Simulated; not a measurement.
**What DFT gives for K4ZnAs2**

```
K Zn As
1.0
     5.82386    0.00000    0.00000
     2.91152    5.04431    0.00000
     2.91180    1.68144    9.06578
K Zn As
4 1 2
Direct
  0.79120 0.79120 0.62640
  0.20880 0.20880 0.37360
  0.61521 0.61521 0.15437
  0.38479 0.38479 0.84563
  0.00000 0.00000 0.00000
  0.91465 0.91465 0.25605
  0.08535 0.08535 0.74395
```

Single point with PBE, no spin polarisation. Cutoff 420 eV, PAW datasets, 5×5×5 Γ-centred k mesh, fermi-dirac filling (width 0.1 eV).

- Stress: The pressure is -0.2 GPa (compression positive), so with the atoms held at these fractions the cell is close to zero pressure.
- Charges: Bader charges in e: K +0.73, Zn -0.01, As -1.45. In the mean K gives up most and As takes most.
- Forces: Nearly at rest: the largest force is 0.010 eV/Å.
- Electronic structure: The gap is 0.69 eV, indirect (the least direct gap found is 0.75 eV).
- Formation energy: -0.47 eV an atom against the elements' usual phases (free molecules for gases, crystals otherwise, with no correction for O₂ or N₂), so it is bound against them; other compounds may still compete. Relaxing would lower it.

Origin: a database entry at a rescaled volume.

The run behind this (7 atoms in its input) took 74 s on one thread (processor not recorded). The program was a development build.
